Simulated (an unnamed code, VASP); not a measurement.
YN in VASP and in the unnamed code

```
Y N
1.0
     0.00000    2.69993    2.69993
     2.69993    0.00000    2.69993
     2.69993    2.69993    0.00000
Y N
1 1
Direct
  0.00000 0.00000 0.00000
  0.25000 0.25000 0.25000
```

Change from the starting cell: volume scaled by 1.06.

Alike in both runs: task single point; functional PBE; k mesh 9 × 9 × 9; occupations fermi-dirac, width 0.05 eV; no spin polarisation.

```csv
,VASP,unnamed code
version,VASP 6.6.1,unnamed code
potentials or method,"VASP PAW PBE potentials, release 64 (Y_sv, N)",unnamed-code PAW
plane-wave cutoff (eV),520,420
valence electrons in the cell,16,16
```

|  | VASP | unnamed code | unnamed code less VASP |
| --- | --- | --- | --- |
| gap on the k mesh at the Fermi level (eV) | 1.93 | 1.95 | +0.012 |
| least direct gap on the mesh (eV) | 2.29 | 2.29 | +0.003 |
| pressure (GPa) | -6.8 | -6.7 | +0.10 |

With one functional, cell and mesh, what is left measures potentials, basis and numerics.

Caveats: an odd mesh through Γ misses points on the zone boundary, where band edges often lie (VASP); odd divisions of the mesh miss points on the zone boundary, where band edges often lie, so the gap on the mesh can be too wide (unnamed code).

Run times:

|  | VASP | unnamed code |
| --- | --- | --- |
| wall time | not given | 2.5 s |
| run on | 1 core | 2 threads |
| processor | Intel Xeon Platinum 8488C (Sapphire Rapids) | AMD EPYC (Zen 3) |
| launch command | `mpirun -np 1 vasp_std > vasp.out` | `dft run input.yaml --threads 2 --pin off --max-ram 5120MiB --backend cpu --events-out ev --progress --plain --runs-dir out` |

Each time is that of a single run on a host shared with other jobs, which can slow it. A time includes anything else that the run computed. The unnamed code was a development build.
